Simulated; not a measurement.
**One structure, 3 elements: MoF3, MoBr3, MoI3**

Plane-wave DFT with scalar-relativistic PAW potentials, cutoff 420 eV, Γ-centred meshes chosen by cell and gap, Gaussian smearing with energies taken to zero width. Every cell was relaxed (cell and atoms) in a run of its own, within the symmetry of its start. Functional: PBE.

All members share space group Pm-3m and the same sites; only the element on one set of sites changes (F, Br, I). Members needn't be the stable form of their composition. Energies over the elements, where given, are against the elements' standard states in the same functional (H₂, N₂, O₂ and halogens uncorrected, Hg as a solid). The first member:

Space group Pm-3m (No. 221). a = 4.129 Å, b = 4.129 Å, c = 4.129 Å, α = 90.00°, β = 90.00°, γ = 90.00°
```tsv
atom	site	symmetry	x	y	z
Mo	1a	m-3m	0.0000	0.0000	0.0000
F	3d	4/mm.m	0.5000	0.0000	0.0000
```

```tsv
compound	V (Å³/atom)	a (Å)	gap on mesh (eV)	energy over elements (eV/atom)	largest moment (μB)
MoF3	17.60	4.129	0.41	-2.164	1.72
MoI3	45.06	5.649	0.00	0.200	2.30
```

Problem. Predict the member with Br.

Solution. V (Å³/atom) 35.69, a (Å) 5.226, gap on mesh (eV) 0.00, energy over elements (eV/atom) -0.181, largest moment (μB) 2.14. Interpolating linearly in period between F and I would give 35.91 Å³/atom (0.6 % too large), with -0.588 eV/atom over the elements. Over the whole series the volume grows at each step down the group; a gap opens only for F (gaps under about 0.1 eV aren't resolved; a zero can be real, or an error of the semilocal functional, which closes small gaps); binding against the elements weakens. Less electronegative, larger anions gain less from charge transfer and lattice energy, in line with the weaker binding.

Spin-orbit coupling is left out, which matters for the bands of heavy elements. Magnetic cells started from one order each; another order can shift an energy by tens of meV per atom.

Cost: 7 timed runs behind this took 3.3 to 84 s of wall time each (median 13 s), on one thread of Arm Neoverse V1 or Intel Xeon 6975P-C (Granite Rapids), where recorded. Launch command of the longest: `dft run input.yaml --threads 1 --pin off --max-ram 2560MiB --backend cpu --events-out ev --progress --plain --runs-dir out`. Some hosts were shared, so the times are rough. The program was a development build.
